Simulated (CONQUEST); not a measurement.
BN in CONQUEST: convergence with supercell

Input of the first run (supercell 1 boxes an edge, Gamma point alone); the others differ in this setting and in those tied to it:

File Conquest_input:

```
IO.Title BN
IO.Coordinates coords.dat
IO.FractionalAtomicCoords T
IO.Iprint 2
IO.Iprint_init 1
General.NumberOfSpecies 2
General.PseudopotentialType hamann
AtomMove.TypeOfRun static
AtomMove.FullStress T
Grid.GridCutoff 150
DM.SolutionMethod diagon
Diag.MPMesh T
Diag.GammaCentred T
Diag.MPMeshX 1
Diag.MPMeshY 1
Diag.MPMeshZ 1
Diag.kT 0.00183747
minE.SCTolerance 1e-6
SC.MaxIters 100
IO.AtomChargeOutput T
%block ChemicalSpeciesLabel
1 14.010 N
2 10.810 B
%endblock
```

Contents of coords.dat:

```
    4.8452022313     0.0000000000     0.0000000000
    0.0000000000     4.8452022313     0.0000000000
    0.0000000000     0.0000000000     6.8521507073
4
  0.0000000000   0.5000000000   0.7500000000 1 T T T
  0.5000000000   0.0000000000   0.2500000000 1 T T T
  0.0000000000   0.0000000000   0.0000000000 2 T T T
  0.5000000000   0.5000000000   0.5000000000 2 T T T
```

Potentials or basis: PseudoDojo NC PBE, SZ, grid cutoff 150 Ha.

The run is started by

```console
$ OMP_NUM_THREADS=1 Conquest
```

The cell is a database's computed one.

Hardware: 1 thread of Intel(R) Xeon(R) Platinum 8259CL CPU @ 2.50GHz (Skylake/Cascade Lake) (shared host).

```
                         supercell  energy less the tightest run, at zero smearing (meV/atom)  pressure (GPa)  gap on the mesh (eV)  SCF cycles  CPU time (s)  peak memory (GiB)
1 boxes an edge, Gamma point alone                                                    5178.20          132.18                 5.856           7            11               0.21
2 boxes an edge, Gamma point alone                                                     368.55           29.67                 6.801           6            71                1.3
3 boxes an edge, Gamma point alone                                                       0.00           20.44                 6.930           6           270                4.8
```

Not settled before the last step: the energy (to 1 meV/atom), the pressure (to 0.1 GPa), the gap on the mesh (to 0.01 eV). The tightest run that finished is the yardstick and may itself not be fully converged.

Caveat, for the tightest run too: the k mesh is coarse (spacing up to 0.82 Å⁻¹), so the values aren't converged; the atomic basis is small; the result breaks the symmetry of the cell; an odd mesh through Γ misses points on the zone boundary, where band edges often lie; the basis of atomic orbitals isn't converged, which shifts pressures, moduli and gaps; the run breaks the cell's symmetry a little.
